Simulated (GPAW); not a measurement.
The system is TaS2.

```
Ta S
1.0
     3.33852    0.00000    0.00000
    -1.66926    2.89124    0.00000
     0.00000    0.00000   12.55107
Ta S
2 4
Direct
  0.00000 0.00000 0.75000
  0.00000 0.00000 0.25000
  0.33333 0.66667 0.37347
  0.66667 0.33333 0.87347
  0.66667 0.33333 0.62653
  0.33333 0.66667 0.12653
```

The cell is a database's computed one.

| Property | Result |
| --- | --- |
| Program | GPAW 26.7.0 |
| Task | relaxation of cell and atoms |
| Functional | BLYP |
| Potentials or basis | PAW data sets generated in the run's folder for this functional |
| Cutoff | 600 eV |
| Basis | pw |
| k mesh | 6 × 6 × 2 |
| Occupations | fermi-dirac, width 0.05 eV |
| Spin | no spin polarisation |

At the start: pressure 6.6 GPa; volume 20.19 Å³/atom.

Task: Where does the relaxation end?

Result: Over 22 steps the energy falls by 42.5 meV/atom and the volume is 29.47 Å³/atom (+46.0 %); space group P6_3/mmc (No. 194, to 0.05 Å).

The path:
```csv
step,energy change (eV),largest force (eV/Å),pressure (GPa),volume (Å³)
1,0.0000,0.5100,6.60,121.15
2,-0.0392,0.2842,5.21,121.87
3,-0.0903,0.2365,1.81,124.04
4,-0.0979,0.2835,1.27,124.67
5,-0.1229,0.3032,-0.21,127.32
6,-0.1320,0.1841,-0.38,128.63
7,-0.1350,0.0525,-0.02,129.02
8,-0.1363,0.0012,0.23,129.02
9,-0.1391,0.0754,0.63,129.08
10,-0.1454,0.1659,1.13,129.54
11,-0.1588,0.2596,1.65,131.07
12,-0.1814,0.2837,1.79,134.39
13,-0.2051,0.2005,1.32,138.88
14,-0.2226,0.0911,0.65,143.90
15,-0.2326,0.0312,0.22,149.12
16,-0.2393,0.0208,0.09,154.35
17,-0.2442,0.0313,0.11,159.59
18,-0.2483,0.0409,0.15,164.92
19,-0.2516,0.0334,0.15,170.40
20,-0.2536,0.0048,0.06,173.83
21,-0.2548,0.0172,0.06,177.10
22,-0.2548,0.0039,-0.01,176.83
```

Final structure:
```xyz
6
Lattice="3.4063 0.0000 0.0000 -1.7032 2.9500 0.0000 0.0000 0.0000 17.5975" Properties=species:S:1:pos:R:3 pbc="T T T"
Ta    0.0000    0.0000   13.1981
Ta    0.0000    0.0000    4.3994
S     0.0000    1.9667    5.9641
S     1.7032    0.9833   14.7628
S     1.7032    0.9833   11.6334
S     0.0000    1.9667    2.8347
```

Caveat: the k mesh is coarse (spacing up to 0.36 Å⁻¹), so the values aren't converged; the real-space grid changes only in steps as the cell moves; the volume moved by over 15 % at a fixed basis, so the end points are rough; this functional lacks dispersion, which binds the layers, so the pressure and a relaxed spacing across them are unreliable, and here the layers came unbound.

Timing: the BLYP cell relaxation behind this (6 atoms in its input) took 18 min (wall time) on one thread of Arm Neoverse V2. The host was shared, so the time is rough.
